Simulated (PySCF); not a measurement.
Here is a PySCF 2.14.0 calculation.

File run.py:

```python
import json
import numpy as np
from pyscf.pbc import gto, scf, dft, df

cell = gto.Cell()
cell.basis = {'As': 'DZVP-MOLOPT-SR-GTH-q5', 'Ga': 'DZVP-MOLOPT-SR-GTH-q13'}
cell.pseudo = {'As': 'GTH-PBE-q5', 'Ga': 'GTH-PBE-q13'}
cell.fromfile('GaAs.cif')
cell.ke_cutoff = 211  # hartree
cell.exp_to_discard = 0.02
cell.precision = 1e-08
cell.space_group_symmetry = True
cell.symmorphic = False
cell.max_memory = 5880  # MB
cell.verbose = 4
cell.build()

res = {}
kpts = cell.make_kpts([10, 5, 9], space_group_symmetry=True, time_reversal_symmetry=True)
cell.space_group_symmetry = False  # the mesh holds the operations; no search on the supercells of the integral code
mf = dft.KRKS(cell, kpts, xc='pbe')
mf = mf.multigrid_numint()
mf = mf.smearing(sigma=0.00183747, method='fermi')  # hartree
mf.conv_tol = 1e-07
mf.max_cycle = 60

mf.kernel()
res.update(converged=bool(mf.converged), e_tot=mf.e_tot, nelec=cell.nelectron, nao=cell.nao, mesh=list(map(int, cell.mesh)), a=cell.lattice_vectors().tolist(), coords=cell.atom_coords().tolist(),
           mo_energy=[np.real(x).tolist() for x in mf.mo_energy], mo_occ=[np.real(x).tolist() for x in mf.mo_occ])
res.update(e_free=mf.e_free, e_zero=mf.e_zero)
res.update(kpts=kpts.kpts_scaled_ibz.tolist(), weights=kpts.weights_ibz.tolist())
res['parts'] = {k: float(np.real(v)) for k, v in mf.scf_summary.items() if np.isscalar(v)}
json.dump(res, open('results.json', 'w'))
if not mf.converged:
    raise SystemExit('SCF not converged')

print('levels (eV)')
for i, kp in enumerate(res['kpts'][:40]):
    print('k %7.4f %7.4f %7.4f  ' % tuple(kp), ' '.join('%.3f' % (x * 27.211386) for x in res['mo_energy'][i][:14]))

mf = mf.to_khf()  # unfold to the whole mesh
kpts = mf.kpts
# Mulliken populations
dm, s = np.asarray(mf.make_rdm1()), np.asarray(mf.get_ovlp())
sites = cell.aoslice_by_atom()[:, 2:]
tot = np.einsum('kij,kji->i', dm, s).real / len(kpts)
res['mulliken'] = [cell.atom_charge(i) - tot[a0:a1].sum() for i, (a0, a1) in enumerate(sites)]
print('Mulliken charges', np.round(res['mulliken'], 5))

# density of states, Gaussians of 0.15 eV
e = np.asarray(mf.mo_energy).real.reshape(1, -1) * 27.211386
ef = mf.get_fermi()
ef = np.max(ef) * 27.211386
x = np.arange(-15, 10.01, 0.1) + round(ef, 1)
dos = np.exp(-((x[:, None, None] - e) / 0.15) ** 2 / 2).sum(-1).T / (0.15 * np.sqrt(2 * np.pi) * len(kpts)) * 2
res.update(dos_e=x.tolist(), dos=dos.tolist())
for a, b in zip(x[::5], dos.T[::5]):
    print('%8.2f' % a, ' '.join('%9.4f' % y for y in b))

# density on a uniform mesh
grids = dft.gen_grid.UniformGrids(cell)
grids.mesh = [15, 29, 17]
grids.build()
ni = dft.numint.KNumInt()
rho = [ni.get_rho(cell, x, grids, kpts) for x in [dm]]
np.save('rho.npy', np.reshape(rho, (-1, *grids.mesh)))
res['done'] = True
json.dump(res, open('results.json', 'w'))
```

Contents of GaAs.cif:

```cif
data_GaAs
_cell_length_a 2.67506300
_cell_length_b 5.26947800
_cell_length_c 2.82210000
_cell_angle_alpha 90.00000000
_cell_angle_beta 90.00000000
_cell_angle_gamma 90.00000000
_space_group_name_H-M_alt 'P1'
_space_group_name_Hall 'P 1'
_space_group_IT_number 1
loop_
_space_group_symop_operation_xyz
'x,y,z'
loop_
_atom_site_label
_atom_site_type_symbol
_atom_site_symmetry_multiplicity
_atom_site_Wyckoff_symbol
_atom_site_fract_x
_atom_site_fract_y
_atom_site_fract_z
_atom_site_occupancy
As1 As 1 a 0.0000000000 0.0000000000 0.0006130000 1
Ga1 Ga 1 a 0.0000000000 0.5000000000 0.6493870000 1
```

Potentials or basis: DZVP-MOLOPT-SR/GTH-PBE (potentials made for PBE).

Launch:

```bash
$ OMP_NUM_THREADS=4 python -u run.py > log
```

(1) Predict the Mulliken charges.

(2) Estimate the band gap on the k mesh.

## Answers

(1) As -0.03; Ga +0.03 e.

(2) none (metal or under the smearing width).

Caveat: the basis of atomic orbitals isn't converged, which shifts pressures, moduli and gaps.

The PySCF run behind this (2 atoms in its input) took 49 s on 4 threads of Arm Neoverse V1. The host was shared with other jobs, which can slow a run.
